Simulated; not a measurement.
# NaH2N: a single-point run

Aim: the field gradients at the nuclei of NaH2N, from a sound single-point run.

Program: an electronic-structure code. Level of theory: DFT, PBE, plane-wave PAW, default files, scalar-relativistic. These are calculated values, not measurements.

## 1. The starting structure

Symmetry: Fddd, No. 70, orthorhombic system. The conventional cell has a = 7.811 Å, b = 9.000 Å, c = 10.143 Å, α = 90.00°, β = 90.00°, γ = 90.00°. Around Na (site symmetry 2) lie 4 N at 2.40 to 2.48 Å and 6 H at 2.64 to 2.69 Å. H (site symmetry 1) has 1 N at 1.03 Å as nearest neighbours. N (site symmetry 2) has 2 H at 1.03 Å as nearest neighbours.

Coordinates:

```cif
data_structure
_symmetry_space_group_name_H-M 'P 1'
_symmetry_Int_Tables_number 1
_cell_length_a 6.7803
_cell_length_b 6.4010
_cell_length_c 5.9586
_cell_angle_alpha 66.428
_cell_angle_beta 59.916
_cell_angle_gamma 53.657
_cell_volume 178.27
loop_
_atom_site_label
_atom_site_type_symbol
_atom_site_fract_x
_atom_site_fract_y
_atom_site_fract_z
_atom_site_occupancy
Na1 Na 0.39678 0.39678 0.10322 1
Na2 Na 0.85322 0.85322 0.14678 1
Na3 Na 0.10322 0.10322 0.39678 1
Na4 Na 0.14678 0.14678 0.85322 1
H1 H 0.81915 0.53724 0.61219 1
H2 H 0.53724 0.81915 0.03142 1
H3 H 0.43085 0.71276 0.63781 1
H4 H 0.71276 0.43085 0.21858 1
H5 H 0.61219 0.03142 0.81915 1
H6 H 0.03142 0.61219 0.53724 1
H7 H 0.63781 0.21858 0.43085 1
H8 H 0.21858 0.63781 0.71276 1
N1 N 0.00875 0.49125 0.49125 1
N2 N 0.49125 0.00875 0.00875 1
N3 N 0.24125 0.75875 0.75875 1
N4 N 0.75875 0.24125 0.24125 1
```

## 2. The calculation

The input, input.yaml:

```yaml
crystal:
  lattice:
    - [0.0, 4.50023721, 5.07152434]
    - [3.90549084, 0.0, 5.07152434]
    - [3.90549084, 4.50023721, 0.0]
  atoms:
    - { symbol: Na, position: [0.39678402, 0.39678402, 0.10321598] }
    - { symbol: Na, position: [0.85321598, 0.85321598, 0.14678402] }
    - { symbol: Na, position: [0.10321598, 0.10321598, 0.39678402] }
    - { symbol: Na, position: [0.14678402, 0.14678402, 0.85321598] }
    - { symbol: H, position: [0.81914971, 0.53723613, 0.61219386] }
    - { symbol: H, position: [0.53723613, 0.81914971, 0.0314203] }
    - { symbol: H, position: [0.43085029, 0.71276387, 0.63780614] }
    - { symbol: H, position: [0.71276387, 0.43085029, 0.2185797] }
    - { symbol: H, position: [0.61219386, 0.0314203, 0.81914971] }
    - { symbol: H, position: [0.0314203, 0.61219386, 0.53723613] }
    - { symbol: H, position: [0.63780614, 0.2185797, 0.43085029] }
    - { symbol: H, position: [0.2185797, 0.63780614, 0.71276387] }
    - { symbol: "N", position: [0.00874735, 0.49125265, 0.49125265] }
    - { symbol: "N", position: [0.49125265, 0.00874735, 0.00874735] }
    - { symbol: "N", position: [0.24125265, 0.75874735, 0.75874735] }
    - { symbol: "N", position: [0.75874735, 0.24125265, 0.24125265] }
kpoints:
  mp_grid: { grid: [6, 6, 6] }
scf:
  occupations: { method: fermi_dirac, width: 0.02 }
  mixing: { algorithm: anderson, beta: 0.001, ndim: 1 }
  max_iter: 75
hamiltonian:
  xc: pbe
  pseudopotentials: { kind: paw }
output:
  forces: true
  stress: true
  populations: true
  efg:
    quadrupole_moments_barn: { Na: 0.104, H: 0.00285783, "N": 0.02044 }
    contact_densities: true
```

The run is started by

```
$ dft run input.yaml --threads 1 --pin off --max-ram 2560MiB --backend cpu --events-out ev --progress --plain --runs-dir out
```

What happens when this is run?

This run ends as converged. That alone doesn't make the input a sound one.

In the input, scf.mixing.algorithm is anderson; scf.mixing.beta is 0.001; scf.mixing.ndim is 1. The risk: mixing too weak. The residual crept for many cycles and then fell at once, which so weak a step can't do by itself: the program changed its mixing. Several mixing settings were changed at once, so this run can't tell how much each is to blame.

To check: delete scf.mixing.algorithm, scf.mixing.beta and scf.mixing.ndim (the default then holds).

Of two timed runs behind this (inputs of 16 atoms), the shorter needed 29 s of wall time and the longer 2.3 min, on one thread of Arm Neoverse V1. The hosts were shared, so the times are rough. The program was a development build.
